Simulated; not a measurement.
P3N5: gradients before and after relaxing the atoms

Start: a COD entry, atoms as given.

Space group Cc (No. 9); a = 8.1208, b = 5.8343, c = 9.1600 Å, β = 115.81°.

```csv
site,Wyckoff,site symmetry,x,y,z
P1,4a,1,0.5000,0.0182,0.0000
P3,4a,1,0.6360,0.7000,0.3090
P5,4a,1,0.3650,0.2924,0.1960
N7,4a,1,0.0090,0.9970,0.2690
N9,4a,1,0.6290,0.8410,0.4500
N11,4a,1,0.3700,0.1190,0.0660
N13,4a,1,0.6420,0.8510,0.1470
N15,4a,1,0.3560,0.1350,0.3480
```

One atom of each set is listed; the run and its k-mesh use a cell of 16 atoms with edges of 5.00, 5.00, 9.16 Å.

Method: Kohn–Sham DFT, PBE, plane waves and PAW (field gradients read without the response of the frozen cores, which leaves them typically 4 to 6 % off), scalar-relativistic, 420 eV cutoff, Γ-centred 6×6×4 k-points, Fermi–Dirac smearing 0.02 eV.

The largest force at the start is 4.6 eV/Å. Relaxing the ions at fixed cell moves them by 0.222 Å at most (atom 11, N) and 0.118 Å rms. End positions:

P1 (0.5031, 0.0221, 0.0026)
P3 (0.6356, 0.7017, 0.3115)
P5 (0.3636, 0.2969, 0.1971)
N7 (0.9939, 0.0050, 0.2667)
N9 (0.6473, 0.8656, 0.4524)
N11 (0.3697, 0.1534, 0.0555)
N13 (0.6404, 0.8502, 0.1519)
N15 (0.3534, 0.1310, 0.3472)

| site | moved (Å) | first shell before | first shell after | V_zz before (10²¹ V/m²) | η before |
| --- | --- | --- | --- | --- | --- |
| P1 | 0.035 | 4 N at 1.54–1.66 Å | 4 N at 1.57–1.67 Å | -5.15 | 0.52 |
| P3 | 0.027 | 4 N at 1.51–1.74 Å | 4 N at 1.55–1.71 Å | 5.09 | 0.81 |
| P5 | 0.032 | 4 N at 1.58–1.70 Å | 4 N at 1.55–1.71 Å | 3.55 | 0.97 |
| N7 | 0.124 | 2 P at 1.51–1.60 Å, angle 171° | 2 P at 1.55 Å, angle 169° | 7.57 | 0.39 |
| N9 | 0.201 | 2 P at 1.55 Å, angle 143° | 2 P at 1.58 Å, angle 135° | 6.53 | 0.33 |
| N11 | 0.222 | 2 P at 1.54–1.58 Å, angle 142° | 2 P at 1.56–1.57 Å, angle 143° | 6.36 | 0.17 |
| N13 | 0.052 | 3 P at 1.66–1.74 Å | 3 P at 1.67–1.71 Å | -8.33 | 0.10 |
| N15 | 0.030 | 3 P at 1.64–1.71 Å | 3 P at 1.67–1.71 Å | -8.00 | 0.07 |

**Question.** What are V_zz and η after the relaxation?

**Answer.** 

```json
{"site": "P1", "V_zz after": "-5.02", "η after": "0.58", "change of V_zz": "+0.13"}
{"site": "P3", "V_zz after": "4.33", "η after": "0.93", "change of V_zz": "-0.76"}
{"site": "P5", "V_zz after": "4.44", "η after": "0.85", "change of V_zz": "+0.89"}
{"site": "N7", "V_zz after": "7.63", "η after": "0.37", "change of V_zz": "+0.06"}
{"site": "N9", "V_zz after": "6.32", "η after": "0.30", "change of V_zz": "-0.21"}
{"site": "N11", "V_zz after": "6.56", "η after": "0.23", "change of V_zz": "+0.20"}
{"site": "N13", "V_zz after": "-8.32", "η after": "0.01", "change of V_zz": "+0.01"}
{"site": "N15", "V_zz after": "-8.22", "η after": "0.03", "change of V_zz": "-0.22"}
```

The largest change of V_zz is on P5, from 3.55 to 4.44. The whole tensor moves most on N11, by 1.68 along its most changed direction. In per cent, |V_zz| changes by -15 to +25 on P, -3 to +3 on N (all sites that start above 0.5). On N11 V_xx and V_yy change places (or their axes turn by over 50°), so the two values of η hide a larger change. Forces this large mark an entry whose positions are poorly determined or wrongly transcribed.

Before: The database positions are far from the calculated equilibrium, so these values describe the entry as written and may be far from the real compound's.
After: At this cell the principal stresses reach 5 GPa in size with PBE, which can matter for small gradients. The database positions were far from equilibrium, so the relaxed structure may not be the compound's real one.

Time and hardware: of two timed runs behind this (inputs of 16 atoms), the shorter took 46 s of wall time and the longer 2.8 min, on one thread of Intel Xeon Platinum 8375C (Ice Lake). Launch command: `dft run input.yaml --threads 1 --pin off --max-ram 3072MiB --backend cpu --events-out ev --progress --plain --runs-dir out`. The hosts were shared, and the program was a development build.
